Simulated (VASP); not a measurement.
Input of a VASP 6.6.1 run:

The input INCAR:

```
SYSTEM = TaSe2
PREC = Accurate
ENCUT = 520
EDIFF = 1E-6
ISMEAR = -1
SIGMA = 0.05
LREAL = .False.
LASPH = .True.
NELM = 100
ALGO = Fast
ISIF = 2
LWAVE = .False.
LCHARG = .False.
MAGMOM = 0 0 0 0 0 0 0 0 0
LORBIT = 11
LSORBIT = .True.
GGA_COMPAT = .False.
LMAXMIX = 4
GGA = CA
```

Contents of KPOINTS:

```
Automatic mesh
0
Gamma
  7 7 3
  0 0 0
```

Contents of POSCAR:

```
TaSe2
1.0
    3.5098476785      0.0000000000      0.0000000000
   -1.7549238393      3.0396172530      0.0000000000
    0.0000000000      0.0000000000      6.5995988500
Ta Se
1 2
Direct
    0.0000000000      0.0000000000      0.0000000000
    0.3333333333      0.6666666667      0.2466072700
    0.6666666667      0.3333333333      0.7533927300
```

KPOINTS_OPT

```
path GMKGALHA,LM,KH
10
line-mode
reciprocal
 0.0000000000  0.0000000000  0.0000000000  G
 0.5000000000  0.0000000000  0.0000000000  M

 0.5000000000  0.0000000000  0.0000000000  M
 0.3333333333  0.3333333333  0.0000000000  K

 0.3333333333  0.3333333333  0.0000000000  K
 0.0000000000  0.0000000000  0.0000000000  G

 0.0000000000  0.0000000000  0.0000000000  G
 0.0000000000  0.0000000000  0.5000000000  A

 0.0000000000  0.0000000000  0.5000000000  A
 0.5000000000  0.0000000000  0.5000000000  L

 0.5000000000  0.0000000000  0.5000000000  L
 0.3333333333  0.3333333333  0.5000000000  H

 0.3333333333  0.3333333333  0.5000000000  H
 0.0000000000  0.0000000000  0.5000000000  A

 0.5000000000  0.0000000000  0.5000000000  L
 0.5000000000  0.0000000000  0.0000000000  M

 0.3333333333  0.3333333333  0.0000000000  K
 0.3333333333  0.3333333333  0.5000000000  H
```

Potentials or basis: VASP PAW LDA potentials, release 64 (Ta_pv, Se).

Run with:

```bash
$ cat potpaw_LDA.64/Ta_pv/POTCAR potpaw_LDA.64/Se/POTCAR > POTCAR
$ mpirun -np 1 vasp_ncl > vasp.out
```

(1) What does it give for the largest force?

(2) Estimate the pressure.

Answers

(1) 0.087 eV/Å.

(2) -4.5 GPa.

The LDA band structure with spin-orbit coupling behind this (3 atoms in its input) took 2.6 min of wall time on one MPI rank of Intel Xeon 6975P-C (Granite Rapids). The host was shared with other jobs.
